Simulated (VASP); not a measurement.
# What a higher cutoff (eV) costs: spin susceptibility from a Zeeman field

VASP 6.6.1. In each row only this setting changes. Both runs of a row used the same kind of processor and as many cores (4) on a shared host; rows can differ in both.

| Material | Functional | Atoms | Cutoff (eV), loosest | Time (s) | Cutoff (eV), tightest | Time (s) | Ratio |
|---|---|---|---|---|---|---|---|
| Ca (Fm-3m) | PBEsol | 1 | 300 | 50 | 600 | 84 | 1.7 |
| V (Im-3m) | PBE | 1 | 300 | 63 | 600 | 129 | 2.0 |
| Zr (P6_3/mmc) | LDA | 2 | 300 | 63 | 600 | 152 | 2.4 |
| Hf (P6_3/mmc) | PBEsol | 2 | 300 | 82 | 600 | 188 | 2.3 |
| PdIn (Pm-3m) | PBE | 2 | 300 | 90 | 600 | 200 | 2.2 |
| Mg (P6_3/mmc) | PBE | 2 | 300 | 83 | 600 | 200 | 2.4 |
| Os (P6_3/mmc) | PBE | 2 | 300 | 118 | 600 | ? | ? |
| Tl (P6_3/mmc) | LDA | 2 | 300 | 206 | 600 | 352 | 1.7 |

About how long would the open run take?

It took 246 s, 2.1 times the time of the loosest run.

The tightest run takes 1.7 to 2.4 times as long as the loosest, 2.1 times in the median. These times include fixed costs, such as the start and steps that the setting doesn't touch.
